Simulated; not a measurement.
Write the native input for the program that does the following.

```yaml
Task: band structure
Functional: r2SCAN
Potentials_or_basis: built-in PAW
Cutoff: "500 eV (not typed: the program's choice for these potentials)"
k_mesh: 5 × 5 × 4
Occupations: fermi-dirac, width 0.05 eV
Spin: spin-orbit coupling, no magnetisation
Path: "[[\"G\", \"M\", \"K\", \"G\", \"A\", \"L\", \"H\", \"A\"], [\"L\", \"M\"], [\"K\", \"H\"]]"
Points_for_each_segment_of_the_path: 14
```

The system is SnAu (Yuanjiangite).

```xyz
4
Lattice="4.3140 0.0000 0.0000 -2.1570 3.7360 0.0000 0.0000 0.0000 5.5120" Properties=species:S:1:pos:R:3 pbc="T T T"
Au    0.0000    0.0000    2.7560
Au    0.0000    0.0000    0.0000
Sn    2.1570    1.2453    4.1340
Sn    0.0000    2.4907    1.3780
```

These files were run (other wordings do the same):

input.yaml

```yaml
crystal:
  lattice:
    - [4.314, 0.0, 0.0]
    - [-2.157, 3.7360335919, 0.0]
    - [0.0, 0.0, 5.512]
  atoms:
    - { symbol: Au, position: [0.0, 0.0, 0.5] }
    - { symbol: Au, position: [0.0, 0.0, 0.0] }
    - { symbol: Sn, position: [0.6666666667, 0.3333333333, 0.75] }
    - { symbol: Sn, position: [0.3333333333, 0.6666666667, 0.25] }
hamiltonian:
  xc: r2scan
  pseudopotentials: { kind: paw_fr }
magnetization:
  noncollinear: true
  spin_orbit: true
kpoints:
  mp_grid: { grid: [5, 5, 4] }
  band_path:
    path:
      - [[0.0, 0.0, 0.0], [0.5, 0.0, 0.0], [0.3333333333, 0.3333333333, 0.0], [0.0, 0.0, 0.0], [0.0, 0.0, 0.5], [0.5, 0.0, 0.5], [0.3333333333, 0.3333333333, 0.5], [0.0, 0.0, 0.5]]
      - [[0.5, 0.0, 0.5], [0.5, 0.0, 0.0]]
      - [[0.3333333333, 0.3333333333, 0.0], [0.3333333333, 0.3333333333, 0.5]]
    npoints: 14
scf:
  occupations: { method: fermi_dirac, width: 0.05 }
  n_extra_bands: 10
output:
  forces: true
  stress: true
  eigenvalues: true
  fatbands: true
```

Potentials or basis: built-in PAW.

The run is started by

```bash
$ dft run input.yaml --threads 2 --pin off --max-ram 5632MiB --backend cpu --events-out ev --progress --plain --runs-dir out
```

Results of the run:

```
Pressure               : 2.6 GPa
Band gap on the k mesh : none (metal or under the smearing width)
```

Caveat: the PAW data sets come from PBE, with cores solved anew for the run's functional, which leaves a small shift of forces and pressure.

Wall time 2.4 min on 2 threads of Intel(R) Xeon(R) Platinum 8259CL CPU @ 2.50GHz (Skylake/Cascade Lake), on a shared host, peak memory 1.5 GiB.
